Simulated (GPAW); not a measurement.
Set up this calculation in GPAW 26.7.0, as an ASE script.

| Property | Result |
| --- | --- |
| Task | equation of state |
| Functional | r2SCAN |
| Potentials or basis | GPAW PAW data sets (gpaw-data 1.2.1) |
| Cutoff | 600 eV |
| Basis | pw |
| k mesh | 8 × 8 × 5 |
| Occupations | fermi-dirac, width 0.05 eV |
| Spin | no spin polarisation |
| Maxiter | 150 |
| Eos scales | [0.94, 0.96, 0.98, 1.0, 1.02, 1.04, 1.06] |

The system is TiMo.

```
Mo Ti
1.0
     1.59357   -2.36042    0.00000
     1.59357    2.36042    0.00000
     0.00000    0.00000    4.25072
Mo Ti
1 1
Direct
  0.00000 0.00000 0.00000
  0.50000 0.50000 0.50000
```

The cell comes from a database or a generator and needn't be the stable form of this composition.

One way to write it, as run:

run.py

```python
from ase import Atoms
from ase.eos import EquationOfState
from ase.io import Trajectory
from ase.units import GPa
from gpaw import GPAW, PW

atoms = Atoms(['Mo', 'Ti'],
              cell=[[1.593572, -2.3604228448, 0.0],
                    [1.593572, 2.3604228448, 0.0],
                    [0.0, 0.0, 4.2507215034]],
              scaled_positions=[[0.0, 0.0, 0.0],
                                [0.5, 0.5, 0.5]],
              pbc=True)

traj = Trajectory('eos.traj', 'w')
volumes, energies = [], []
for x in [0.94, 0.96, 0.98, 1.0, 1.02, 1.04, 1.06]:
    a = atoms.copy()
    a.set_cell(atoms.cell * x**(1 / 3), scale_atoms=True)
    calc = GPAW(mode=PW(600),
                xc='MGGA_X_R2SCAN+MGGA_C_R2SCAN',
                kpts={'size': (8, 8, 5), 'gamma': True},
                occupations={'name': 'fermi-dirac', 'width': 0.05},
                nbands=26,
                convergence={'density': 1e-05, 'energy': 1e-05},
                maxiter=150,
                txt=f'eos-{x:.2f}.txt')
    a.calc = calc
    energies.append(a.get_potential_energy(force_consistent=True))
    volumes.append(a.get_volume())
    p = -a.get_stress()[:3].mean() / GPa
    calc.write(f'eos-{x:.2f}.gpw')
    traj.write(a)
    print(f'{x:.2f} {volumes[-1]:10.4f} A^3 {energies[-1]:14.6f} eV {p:9.3f} GPa', flush=True)

v0, e0, B = EquationOfState(volumes, energies, eos='birchmurnaghan').fit()
print(f'V0 = {v0:.4f} A^3, E0 = {e0:.6f} eV, B0 = {B / GPa:.2f} GPa')
```

Potentials or basis: GPAW PAW data sets (gpaw-data 1.2.1), pw.

The run is started by

```bash
$ OMP_NUM_THREADS=1 python run.py
```

It gave:

```json
{
 "Equilibrium volume": "15.87 Å³/atom (rough: see the caveat)",
 "Bulk modulus at fixed shape and positions": "182 GPa (rough)"
}
```

Caveat: the cell was scaled at fixed shape and fractional positions, which overstates the stiffness of a crystal with free parameters, most of all of layers and chains; the PAW data sets were made with another functional, which shifts forces and pressure a little.

It took 12 min on 1 thread of AMD EPYC 7R43 64-Core Processor (Zen 3), on a shared host, peak memory 1.1 GiB.
